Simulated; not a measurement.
Relaxed bulk GaSb:

```cif
data_structure
_symmetry_space_group_name_H-M 'F-43m'
_symmetry_Int_Tables_number 216
_cell_length_a 6.1112
_cell_length_b 6.1112
_cell_length_c 6.1112
_cell_angle_alpha 90.000
_cell_angle_beta 90.000
_cell_angle_gamma 90.000
_cell_volume 228.24
loop_
_atom_site_label
_atom_site_type_symbol
_atom_site_symmetry_multiplicity
_atom_site_Wyckoff_symbol
_atom_site_fract_x
_atom_site_fract_y
_atom_site_fract_z
_atom_site_occupancy
Ga1 Ga 4 a 0.00000 0.00000 0.00000 1
Sb1 Sb 4 c 0.25000 0.25000 0.25000 1
```

Miller indices refer to the conventional cell of F-43m (No. 216), a = 6.111 Å, b = 6.111 Å, c = 6.111 Å, α = 90.00°, β = 90.00°, γ = 90.00°.

The (111) slab of 8 planes, 11.5 Å thick with 15 Å of vacuum as cut; outer planes Ga (top) and Sb (bottom).

Theory: DFT PBEsol, scalar-relativistic, plane waves, PAW. Plane waves to 420 eV, a k mesh through Γ of 9×9×1 on the computed 8-atom cell and Gaussian smearing (0.10 eV); no spin polarisation. A dipole correction removes the field between periodic images along c.

The work function read from the bulk's Fermi level differs by 0.20 eV, so the slab's middle doesn't match the bulk reference (too thin, or relaxed to another structure or magnetic state).

Results for the relaxed slab:

| Property | Result |
| --- | --- |
| Surface energy (mean of both faces) | 0.91 J/m² |
| Work function | 3.79 eV (top), 5.40 eV (bottom) |
| Dipole of the slab along +c, per cell | 0.14 e·Å |

Relaxation lowers the energy by 0.018 J/m² a face; the largest move is 0.098 Å.

```tsv
plane (bottom to top)	atoms	spacing to next, bulk (Å)	relaxed (Å)	change (%)
1	Sb	0.882	0.928	+5.3
2	Ga	2.646	2.703	+2.2
3	Sb	0.882	0.862	-2.2
4	Ga	2.646	2.696	+1.9
5	Sb	0.882	0.855	-3.0
6	Ga	2.646	2.728	+3.1
7	Sb	0.882	0.811	-8.1
8	Ga
```

Spin-orbit coupling is left out, which matters for the bands of heavy elements.

Wall time of the runs, where recorded: PBEsol cell relaxation (2 atoms), 30 s on one thread of Arm Neoverse V2; PBEsol single point (2 runs, 2 to 8 atoms), 18 to 46 s each on one thread of Intel Xeon Platinum 8259CL (Skylake/Cascade Lake); PBEsol relaxation (8 atoms), 2.6 min on one thread of Intel Xeon Platinum 8259CL (Skylake/Cascade Lake). Launch command of the longest: `dft run input.yaml --threads 1 --pin off --max-ram 2560MiB --backend cpu --events-out ev --progress --plain --runs-dir out`. Each time covers all that its run computed. The hosts were shared, so the times are rough. The program was a development build.
